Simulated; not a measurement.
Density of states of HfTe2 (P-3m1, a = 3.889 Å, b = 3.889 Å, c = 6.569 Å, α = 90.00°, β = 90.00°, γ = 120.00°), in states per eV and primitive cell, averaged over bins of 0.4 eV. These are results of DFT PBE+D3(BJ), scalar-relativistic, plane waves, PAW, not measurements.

Plane waves to 420 eV, a k mesh through Γ of 12×12×6 on the computed 3-atom cell and Gaussian smearing (0.10 eV); no spin polarisation.

The cell is relaxed at this level. The states (both spins) are summed by tetrahedra on a 18×18×9 mesh at the self-consistent density. Energies are bin centres; the table starts no lower than −8 eV and ends at 6 eV, or lower where the solved bands end.

It is a metal at this level.

```
E − E_F (eV) total Te 5p Hf 5d Hf 6s Te 5s
       -5.45   0.21   0.14   0.04   0.03   0.01
       -5.05   1.34   0.86   0.23   0.19   0.04
       -4.65   2.01   1.32   0.31   0.27   0.08
       -4.25   2.85   2.19   0.40   0.13   0.08
       -3.85   2.17   1.61   0.37   0.08   0.08
       -3.45   1.21   0.85   0.22   0.06   0.05
       -3.05   2.22   1.64   0.42   0.06   0.05
       -2.65   3.82   2.64   0.98   0.04   0.08
       -2.25   4.36   2.82   1.34   0.03   0.10
       -1.85   3.73   2.47   1.08   0.02   0.09
       -1.45   2.58   1.96   0.48   0.02   0.06
       -1.05   1.86   1.42   0.35   0.01   0.03
       -0.65   0.93   0.68   0.21   0.00   0.01
       -0.25   0.58   0.39   0.17   0.00   0.01
        0.15   1.04   0.35   0.62   0.02   0.02
        0.55   1.37   0.30   0.98   0.02   0.02
        0.95   1.94   0.35   1.48   0.03   0.03
        1.35   1.27   0.31   0.89   0.02   0.01
        1.75   2.07   0.56   1.38   0.04   0.02
        2.15   2.37   0.52   1.71   0.04   0.02
        2.55   4.58   0.47   3.56   0.39   0.02
        2.95   0.52   0.07   0.36   0.07   0.00
        3.35   3.18   0.87   1.56   0.16   0.10
        3.75   3.06   0.94   1.34   0.17   0.09
        4.15   2.33   0.70   0.88   0.16   0.08
```

The columns after the total are the main Löwdin projections on the occupied valence shells of the potentials; 1 other is left out. The rest of the total lies in those, in shells that are empty in the free atom, which aren't projected, and between the atoms.

Spin-orbit coupling is left out, which matters for the bands of heavy elements.

Whether HfTe2 exists in this form wasn't checked. Closed-shell ions balance this formula, so the missing gap can be the error of a semilocal functional.

Cost: 1 run of about 1 core-minutes, on Arm Neoverse V2 (shared hosts).